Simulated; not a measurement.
**Energy ranking of Cr structures**

Theory: DFT PBEsol, scalar-relativistic, plane waves, PAW. Settings: cutoff 420 eV, Γ-centred meshes no coarser than 0.19 Å⁻¹ for metals and 0.3 Å⁻¹ for insulators (2π included), Gaussian smearing.

These are static lattice energies at zero pressure. The comparison covers the computed candidates alone. For metals, differences of a few meV/atom aren't resolved. No run is spin-polarised.

```tsv
#	started from	space group	atoms	V (Å³/atom)	ΔE (meV/atom)	gap on mesh (eV)
1	database cell	Im-3m (No. 229)	1	11.1	0	0.00
2	beta-tungsten (A15) type	Pm-3n (No. 223)	8	11.3	67	0.00
3	indium (bct) type	I4/mmm (No. 139)	1	11.4	279	0.00
4	database cell	Cmcm (No. 63)	2	11.4	332	0.00
5	omega type	P6/mmm (No. 191)	3	11.4	357	0.00
6	alpha-mercury type	R-3m (No. 166)	1	11.5	359	0.00
7	dhcp type	P6_3/mmc (No. 194)	4	11.5	411	0.00
8	database cell	Fm-3m (No. 225)	1	11.5	412	0.00
9	samarium (9R) type	R-3m (No. 166)	3	11.5	415	0.00
10	database cell	P6_3/mmc (No. 194)	2	11.5	423	0.00
11	alpha-gallium type, changed	Fmmm (No. 69)	2	11.6	503	0.00
12	lonsdaleite type, changed	P6_3/mmc (No. 194)	4	11.7	674	0.00
13	beta-tin type	I4_1/amd (No. 141)	2	11.9	767	0.00
14	simple hexagonal type	P6/mmm (No. 191)	1	11.8	779	0.00
15	simple cubic type	Pm-3m (No. 221)	1	12.3	1073	0.00
16	alpha-boron type, changed	R-3m (No. 166)	12	13.3	1099	0.00
17	graphite type, changed	P6_3/mmc (No. 194)	4	13.3	1107	0.00
18	diamond type	Fd-3m (No. 227)	2	15.7	2282	0.00
```

The lowest structure: Space group Im-3m (No. 229), cubic, a = 2.814 Å. Around Cr lie 8 Cr at 2.44 Å and 6 Cr at 2.81 Å.

Space group Im-3m (No. 229). a = 2.814 Å, b = 2.814 Å, c = 2.814 Å, α = 90.00°, β = 90.00°, γ = 90.00°
```tsv
atom	site	symmetry	x	y	z
Cr	2a	m-3m	0.0000	0.0000	0.0000
```

The second: Space group Pm-3n (No. 223), cubic, a = 4.488 Å. Cr on Wyckoff site a (2 atoms of the primitive cell) has 12 Cr at 2.51 Å; Cr on Wyckoff site c (6 atoms of the primitive cell) is coordinated by 2 Cr at 2.24 Å, 4 Cr at 2.51 Å and 8 Cr at 2.75 Å.

Timing: 27 of the runs behind this (PBEsol cell relaxation) took 2.6 s to 8.6 min of wall time each (median 31 s), on 1 to 4 threads of various Arm Neoverse and Intel Xeon processors (where recorded). Some hosts were shared with other jobs. The program was a development build.
